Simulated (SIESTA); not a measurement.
Crystal: BiBrO.

```xyz
6
Lattice="3.9160 0.0000 0.0000 0.0000 3.9160 0.0000 0.0000 0.0000 8.0770" Properties=species:S:1:pos:R:3 pbc="T T T"
Bi    1.9580    0.0000    6.8331
Bi    0.0000    1.9580    1.2439
Br    1.9580    0.0000    2.8027
Br    0.0000    1.9580    5.2743
O     1.9580    1.9580    0.0000
O     0.0000    0.0000    0.0000
```

Base run:

```yaml
Program: SIESTA 5.4.2
Functional: BLYP
Potentials_or_basis: PseudoDojo 0.4 standard (PBE files)
Basis: DZP (energy shift 0.003 Ry; two zetas on semicore shells)
Grid_cutoff: 800 Ry
Energy_shift: 0.003 Ry
k_mesh: 7 × 7 × 4
Occupations: fermi-dirac, width 0.05 eV
Spin: no spin polarisation
```

Its results: band gap on the k mesh 2.14 eV, indirect (least direct gap 2.28 eV); pressure 10.9 GPa; largest force 1.203 eV/Å.

Question: The run is repeated on the same cell with these changes: functional from BLYP to AM05; potentials or basis from PseudoDojo 0.4 standard (PBE files) to PseudoDojo 0.4 standard (PBEsol files). What comes out?

Answer: Band gap on the k mesh 2.05 eV, indirect (least direct gap 2.21 eV); pressure 3.1 GPa; largest force 0.644 eV/Å.

Caveats: the potentials were made for another functional, which shifts forces and pressure; spin-orbit coupling is left out, which as a rule narrows the gap of such compounds by several tenths of an eV; the basis of atomic orbitals isn't converged, which shifts pressures, moduli and gaps.

Wall-clock times with 6 atoms in the input: BLYP band structure, 4.5 min; AM05 band structure, 5 min. They ran on one thread of Intel Xeon at 2.5 GHz (Skylake/Cascade Lake). Launch command: `siesta BiBrO.fdf > BiBrO.out 2>&1`. Each time covers all that its run computed. The hosts were shared with other jobs, which can slow a run.
